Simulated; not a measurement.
## PNO: ab initio molecular dynamics

Computed with DFT PBEsol, scalar-relativistic, plane waves, PAW. Cutoff 420 eV, shifted (0.5, 0.5, 0.5 steps) 2×2×2 k-points, Fermi–Dirac smearing of 0.026 eV. The mesh is coarse. No spin polarisation.

24 atoms, starting at 1.00 times the perfect crystal's volume (space group Cc); Langevin thermostat at 300 K (friction 0.02 fs⁻¹), fixed cell; 226 steps of 2 fs. The run is short and not equilibrated.

First frame:

```yaml
crystal:
  lattice:
    - [6.58685, 0.00000, 0.00988]
    - [0.00000, -6.59667, 0.00000]
    - [-0.51176, 0.00000, -7.00945]
  atoms:
    - { symbol: P, position: [0.37011, 0.86003, 0.49985] }
    - { symbol: P, position: [0.87011, 0.36003, 0.49985] }
    - { symbol: P, position: [0.37011, 0.36003, 0.99985] }
    - { symbol: P, position: [0.87011, 0.86003, 0.99985] }
    - { symbol: P, position: [0.12011, 0.13997, 0.24985] }
    - { symbol: P, position: [0.62011, 0.63997, 0.24985] }
    - { symbol: P, position: [0.12011, 0.63997, 0.74985] }
    - { symbol: P, position: [0.62011, 0.13997, 0.74985] }
    - { symbol: N, position: [0.43615, 0.67919, 0.37419] }
    - { symbol: N, position: [0.93615, 0.17919, 0.37419] }
    - { symbol: N, position: [0.43615, 0.17919, 0.87419] }
    - { symbol: N, position: [0.93615, 0.67919, 0.87419] }
    - { symbol: N, position: [0.18615, 0.32081, 0.12419] }
    - { symbol: N, position: [0.68615, 0.82081, 0.12419] }
    - { symbol: N, position: [0.18615, 0.82081, 0.62419] }
    - { symbol: N, position: [0.68615, 0.32081, 0.62419] }
    - { symbol: O, position: [0.06874, 0.93857, 0.12596] }
    - { symbol: O, position: [0.56874, 0.43857, 0.12596] }
    - { symbol: O, position: [0.06874, 0.43857, 0.62596] }
    - { symbol: O, position: [0.56874, 0.93857, 0.62596] }
    - { symbol: O, position: [0.31874, 0.06143, 0.37596] }
    - { symbol: O, position: [0.81874, 0.56143, 0.37596] }
    - { symbol: O, position: [0.31874, 0.56143, 0.87596] }
    - { symbol: O, position: [0.81874, 0.06143, 0.87596] }
```

- Mean temperature over the second half: 299 K
- Mean pressure over the second half (kinetic part included): 0.5 GPa
- Mean potential energy above the perfect crystal (relaxed, at volume ratio 1; its own run had another smearing, without effect beside its gap): 39 meV/atom
- Mean-square drift of N from first to last step (mean shift of all atoms removed): 0.01 Å²
- Mean-square drift of O from first to last step (mean shift of all atoms removed): 0.01 Å²
- Mean-square drift of P from first to last step (mean shift of all atoms removed): 0.01 Å²

Pair distribution functions g(r), second half of the run, up to half the cell's height:

| r (Å) | N-N | N-O | N-P | O-O |
| --- | --- | --- | --- | --- |
| 1.35 | 0.0 | 0.0 | 0.0 | 0.0 |
| 1.45 | 0.0 | 0.0 | 0.2 | 0.0 |
| 1.55 | 0.0 | 0.0 | 21.7 | 0.0 |
| 1.65 | 0.0 | 0.0 | 2.9 | 0.0 |
| 1.75 | 0.0 | 0.0 | 0.0 | 0.0 |
| 1.85 | 0.0 | 0.0 | 0.0 | 0.0 |
| 1.95 | 0.0 | 0.0 | 0.0 | 0.0 |
| 2.05 | 0.0 | 0.0 | 0.0 | 0.0 |
| 2.15 | 0.0 | 0.0 | 0.0 | 0.0 |
| 2.25 | 0.0 | 0.0 | 0.0 | 0.1 |
| 2.35 | 0.0 | 0.0 | 0.0 | 1.7 |
| 2.45 | 0.0 | 1.1 | 0.0 | 5.6 |
| 2.55 | 0.9 | 8.1 | 0.0 | 2.5 |
| 2.65 | 5.8 | 7.4 | 0.0 | 0.1 |
| 2.75 | 1.8 | 1.3 | 0.0 | 0.0 |
| 2.85 | 0.1 | 0.1 | 0.0 | 0.0 |
| 2.95 | 0.1 | 0.0 | 0.0 | 0.0 |
| 3.05 | 0.3 | 0.1 | 0.0 | 0.0 |
| 3.15 | 0.8 | 0.5 | 0.0 | 0.0 |

Along the run (potential energy from its first value; pressure with the kinetic part):

| t (fs) | T (K) | ΔE_pot (meV/atom) | P (GPa) |
| --- | --- | --- | --- |
| 0.0 | 288 | 0.0 | 0.3 |
| 18.0 | 205 | 29.0 | -0.4 |
| 36.0 | 275 | 30.2 | -0.3 |
| 54.0 | 279 | 30.7 | -0.2 |
| 72.0 | 261 | 34.2 | -1.1 |
| 90.0 | 282 | 30.9 | 2.3 |
| 108.0 | 324 | 30.0 | 1.8 |
| 126.0 | 288 | 37.1 | 0.2 |
| 144.0 | 308 | 43.2 | 1.8 |
| 162.0 | 306 | 39.5 | 0.3 |
| 180.0 | 308 | 43.0 | 0.9 |
| 198.0 | 334 | 41.3 | 0.0 |
| 216.0 | 309 | 40.7 | 0.1 |
| 234.0 | 292 | 41.5 | 0.7 |
| 252.0 | 407 | 32.1 | 1.5 |
| 270.0 | 242 | 50.6 | 0.8 |
| 288.0 | 298 | 48.0 | -1.6 |
| 306.0 | 353 | 49.2 | -0.6 |
| 324.0 | 322 | 43.9 | 2.0 |
| 342.0 | 342 | 34.8 | 4.4 |
| 360.0 | 270 | 39.0 | -0.2 |
| 378.0 | 240 | 41.8 | -1.9 |
| 396.0 | 285 | 36.7 | 0.3 |
| 414.0 | 278 | 27.4 | 2.0 |
| 432.0 | 296 | 26.5 | 0.0 |
| 450.0 | 214 | 35.4 | -1.1 |

Cost: 1 run of about 45 core-minutes (earlier runs that led there not counted), on Arm Neoverse V1 (shared hosts).